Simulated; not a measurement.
# An input for HgS

We look at HgS: an experimental structure (space group F-43m), with 2 atoms per cell. Source: COD entry 1011368, which need not be the ambient phase.

Level of theory: DFT, PBE, PAW, plane waves, scalar-relativistic (development build ahead of 0.2.0).

```yaml
crystal:
  lattice:
    - [0.0, 2.929, 2.929]
    - [2.929, 0.0, 2.929]
    - [2.929, 2.929, 0.0]
  atoms:
    - { symbol: Hg, position: [0.0, 0.0, 0.0] }
    - { symbol: S, position: [0.75, 0.75, 0.75] }
hamiltonian:
  xc: pbe
  pseudopotentials: { kind: paw }
basis:
  ecutwfc: 420
kpoints:
  mp_grid: { grid: [7, 7, 7] }
scf:
  occupations: { method: fermi_dirac, width: 0.05 }
  lower_state_search: "off"
  algorithm: density_mixing
  max_iter: 80
  mixing: { algorithm: broyden, ndim: 8, beta: 1.2 }
output:
  forces: true
  stress: true
```

The run was started with:
```sh
dft run input.yaml --threads 2 --pin off --max-ram 5120MiB --backend cpu --events-out ev --progress --plain --runs-dir out
```

Machine: 2 threads of AMD EPYC 9R14 (Zen 4), on a shared host.

Task: Does the program run this input?

Result: No, it refuses it: invalid value for `scf.mixing.beta`: must be finite and in (0, 1]; got 1.2

Task: What has to change?

Result: The setting at fault is “Broyden, β 1.2, history 8”: with the default settings (MSR1 mixing, preconditioner none) the same cell converges in 6 iterations, with no gap on the k-mesh. Changes that cure it: β lowered to 0.3 (6 iterations).
